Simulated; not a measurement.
Input and command of a plane-wave DFT calculation:

```yaml
crystal:
  lattice:
    - [0.0, 2.6359630063, 2.6359630063]
    - [2.6359630063, 0.0, 2.6359630063]
    - [2.6359630063, 2.6359630063, 0.0]
  atoms:
    - { symbol: Mn, position: [0.0, 0.0, 0.0], spin: 4.6 }
    - { symbol: Se, position: [0.5, 0.5, 0.5], spin: 0.11 }
basis:
  ecutwfc: 420
kpoints:
  mp_grid: { grid: [14, 14, 14] }
hamiltonian:
  xc: pbe
scf:
  occupations: { method: gaussian, width: 0.1 }
output:
  forces: true
  stress: true
  eigenvalues: true
  populations: true
magnetization:
  spin_polarized: true
```

```bash
dft run input.yaml --threads 1 --pin off --max-ram 2560MiB --backend cpu --events-out ev --progress --plain --runs-dir out
```

Processor: Arm Neoverse V1, 1 thread, on a host shared with other jobs.

**Question.** Estimate time, memory and problem size.

**Answer.** About 15 s on 1 thread of Arm Neoverse V1, with other jobs on the host, peak memory 0.42 GiB. It solves 22 bands at 104 k points (the mesh reduced by the symmetry that the task leaves, which can be less than the crystal's) with about 725 plane waves, in 12 SCF iterations.
